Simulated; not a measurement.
**LiPd (P-6m2) as a metal**

```
Li Pd
1.0
     2.70904    0.00000    0.00000
    -1.35452    2.34610    0.00000
     0.00000    0.00000    4.07802
Li Pd
1 1
Direct
  0.00000 0.00000 0.00000
  0.33333 0.66667 0.50000
```

Conventional cell: a = 2.709 Å, b = 2.709 Å, c = 4.078 Å, α = 90.00°, β = 90.00°, γ = 120.00°. Li (atom 1) has 6 Pd at 2.57 Å and 6 Li at 2.71 Å as nearest neighbours. Pd (atom 2) is surrounded by 6 Li at 2.57 Å and 6 Pd at 2.71 Å.

Computed, not measured; unless marked otherwise by LDA, all-electron LAPW, scalar-relativistic. k mesh 14×14×8, fine mesh 24×24×16, Fermi-Dirac smearing of 0.100 eV, basis error target 1 meV/atom. The cell was relaxed by PAW under this functional, which moved its volume by -5 % from the database entry's.

Levels and slopes are solved on a 24×24×16 mesh, and each state is taken as quadratic over its cell.

(1) What is the density of states at the Fermi level, and which bare Sommerfeld coefficient follows?

(2) What Drude plasma energy and σ/τ do the band velocities give?

(3) Which bands cross the Fermi level, and what do they carry?

(4) Map the plane k₃ = 0 of the mesh: how many bands lie under the Fermi level at each point, counted from the least on the plane?

(5) Tabulate the nesting function ξ(q) = Σ δ(ε_k) δ(ε_k+q) on the lines that the mesh holds, over its zone mean.

(6) On PAW files the program sums the optical response inside the mesh cells, interband lines and its own Drude term. Where does ε₁ rise through zero (a sharp plasmon if ε₂ is small there), and how much light is reflected?

(7) What does PAW give for the same cell?

Results:

(1) N(E_F) = 0.35 states/eV/atom (both spins), so γ = (π²/3) k_B² N(E_F) = 0.826 mJ/(mol-atom K²) without electron-phonon or spin-fluctuation enhancement.

(2) (ħω_p,α)² = (e²/ε₀VN_k) Σ_nkσ (∂E/∂k_α)² δ(E − E_F) gives ħω_p = (7.57, 7.57, 3.51) eV along x, y, z, and σ/τ = ε₀ω_p² = 11.7×10²⁰ Ω⁻¹m⁻¹s⁻¹ along x. Weighted by the density of states, the mean Fermi speed is 0.686×10⁶ m/s; the surface has an area of 15.1 Å⁻² for each spin direction.

(3) 

```tsv
band	filled part	N (states/eV/cell)	speed (10⁶ m/s)	5th to 95th percentile	area (Å⁻²)	filling
1	0.99	0.238	0.252	0.14 to 0.50	1.89	nearly full
2	0.47	0.323	1.01	0.92 to 1.20	10.3	partly filled
3	0.04	0.139	0.671	0.40 to 0.95	2.93	nearly empty
```

(4) k₁ runs to the right and k₂ upwards, each from −½ to ½ with 0 in the middle (the axes needn't be at right angles):
```
111111111111111111111111
112111111111211111111111
111222222222211111111111
111222222222221111111111
111222222222222111111111
111222222222222211111111
111222222222222221111111
111222222222222222111111
111222222222222222211111
111222222222222222221111
111222222222222222222111
012222222222222222222221
111122222222222222222211
111112222222222222222211
111111222222222222222211
111111122222222222222211
111111112222222222222211
111111111222222222222211
111111111122222222222211
111111111112222222222211
111111111111222222222211
111111111111211111111121
111111111111111111111111
011111111111011111111111
```

(5) The deltas are Gaussians of 0.1 to 0.2 eV, set by mesh and band speed, and are averaged over mesh cells, which smears them further. ξ grows towards q = 0 in any metal, and zigzags from point to point can be the mesh's; no second mesh was run.

- Fine mesh: 24, 24, 16

| line | part | nesting |
| --- | --- | --- |
| Gamma-M | 0.167 | 1.53 |
| Gamma-M | 0.333 | 0.8823 |
| Gamma-M | 0.5 | 0.7703 |
| Gamma-M | 0.667 | 0.8378 |
| Gamma-M | 0.833 | 0.7567 |
| Gamma-M | 1 | 1.828 |
| M-K | 0 | 1.828 |
| M-K | 0.25 | 1.487 |
| M-K | 0.5 | 1.658 |
| M-K | 0.75 | 1.769 |
| M-K | 1 | 0.6901 |
| K-Gamma | 0 | 0.6901 |
| K-Gamma | 0.25 | 0.7707 |
| K-Gamma | 0.5 | 1.004 |
| K-Gamma | 0.75 | 1.056 |
| Gamma-A | 0.25 | 4.73 |
| Gamma-A | 0.5 | 4.518 |
| Gamma-A | 0.75 | 4.416 |
| Gamma-A | 1 | 4.398 |
| A-L | 0 | 4.398 |
| A-L | 0.167 | 1.188 |
| A-L | 0.333 | 0.6615 |
| A-L | 0.5 | 0.6526 |
| A-L | 0.667 | 0.7145 |
| A-L | 0.833 | 0.7328 |
| A-L | 1 | 1.856 |
| L-H | 0 | 1.856 |
| L-H | 0.25 | 1.532 |
| L-H | 0.5 | 1.649 |
| L-H | 0.75 | 1.866 |
| L-H | 1 | 0.7543 |
| H-A | 0 | 0.7543 |
| H-A | 0.25 | 0.7234 |
| H-A | 0.5 | 0.8687 |
| H-A | 0.75 | 0.8922 |
| H-A | 1 | 4.398 |
| L-M | 0 | 1.856 |
| L-M | 0.25 | 1.853 |
| L-M | 0.5 | 1.841 |
| L-M | 0.75 | 1.831 |
| L-M | 1 | 1.828 |
| H-K | 0 | 0.7543 |
| H-K | 0.25 | 0.7482 |
| H-K | 0.5 | 0.7309 |
| H-K | 0.75 | 0.7042 |
| H-K | 1 | 0.6901 |

(6) 

```json
{"Fine mesh": "24, 24, 16", "Window top": "20 eV", "Line width": "0.1 eV", "Drude damping": "0.1 eV", "ε₁ rises through zero at x": "7.44 eV", "ε₂ there x": "1.28", "ε₁ rises through zero at z": "0.86, 7.43 eV", "ε₂ there z": "4.77, 1.52", "Plasma energy (x, y, z)": "7.736, 7.736, 3.548 eV", "Reflectivity at 1 eV, x-polarised": "0.9136", "Reflectivity at 2 eV, x-polarised": "0.7266", "Reflectivity at 3 eV, x-polarised": "0.5474"}
```

The plasma energy here is the program's own sum at the run's smearing; it differs from the value above by up to 2 %, through mesh and smearing.

(7) N(E_F) = 0.351 states/eV/atom and ħω_p,x = 7.56 eV.

Limits of these numbers: these sums move with the mesh, by several per cent and more for small sheets; frozen-core PAW files fitted under PBE, their cores solved anew for the functional of the run.

Cost: of two timed runs behind this (LDA band structure; inputs of 2 atoms), the shorter took 3.6 min of wall time and the longer 7.8 min, on one thread of Arm Neoverse V1. Launch command: `dft run input.yaml --threads 1 --pin off --max-ram 3072MiB --backend cpu --events-out ev --progress --plain --runs-dir out`. The hosts were shared, and the program was a development build.
